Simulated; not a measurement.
## SrCaZnSi2O7 — 67Zn NMR of the central transition

Cell: a Materials Project structure (computed, not necessarily an observed phase), atoms as given.

Space group P2_1 (No. 4); a = 5.1333, b = 8.0137, c = 8.0059 Å, β = 90.89°.

```csv
site,Wyckoff,site symmetry,x,y,z
Sr,2a,1,0.4922,0.1638,0.9145
Ca,2a,1,0.4970,0.8273,0.5800
Zn,2a,1,0.9997,0.5007,0.7480
Si7,2a,1,0.0603,0.6399,0.3954
Si9,2a,1,0.0556,0.3605,0.1162
O11,2a,1,0.7460,0.6430,0.3972
O13,2a,1,0.7420,0.3608,0.1160
O15,2a,1,0.2192,0.5836,0.5667
O17,2a,1,0.1991,0.4201,0.9435
O19,2a,1,0.7900,0.6896,0.8252
O21,2a,1,0.7903,0.3125,0.6621
O23,2a,1,0.8292,0.9981,0.7417
```

One atom of each set is listed.

The numbers come from a DFT calculation (r2SCAN, plane waves and PAW, scalar-relativistic, 500 eV cutoff, Γ-centred 5×3×3 k-points, Fermi–Dirac smearing 0.02 eV).

67Zn has I = 5/2 and Q = 122.0 mb (Pyykkö 2018); at 35.2 T its Larmor frequency is ν₀ = 94.0 MHz. Only the quadrupole interaction is simulated: positions count from each site's isotropic chemical shift, and J coupling is left out, as are shift anisotropy and dipolar coupling, which fast spinning averages.

Q: Give C_Q, η, the quadrupolar product P_Q = |C_Q|(1 + η²/3)^½, the second-order isotropic shift and the breadth of the pattern (fast magic-angle spinning) for each Zn site.

A: 

| site | first shell | C_Q (MHz) | η | P_Q (MHz) | δ_QIS (ppm) | breadth (kHz) |
| --- | --- | --- | --- | --- | --- | --- |
| Zn | 4 O at 1.96–1.97 Å | 8.00 | 0.02 | 8.00 | -43.5 | 8.81 |

δ_QIS = −(ν_Q²/30ν₀²)[I(I+1) − 3/4](1 + η²/3) × 10⁶ ppm with ν_Q = 3|C_Q|/[2I(2I−1)]; it falls as 1/B₀² in ppm, and the breadth as 1/B₀ in kHz.

At this cell the principal stresses reach 5 GPa in size with r2SCAN, which can matter for small gradients. The largest force is 0.5 eV/Å, so the atoms aren't at the calculated equilibrium and relaxing them would move these values. With these PAW files V_zz is typically within 2 to 3 % of all-electron values, but misses above 10 % occur on Zn.

Timing: the run behind this (24 atoms in its input) took 3.5 min (wall time) on one thread of Arm Neoverse V1. Command: `dft run input.yaml --threads 1 --pin off --max-ram 2560MiB --backend cpu --events-out ev --progress --plain --runs-dir out`. The host was shared with other jobs. The program was a development build.
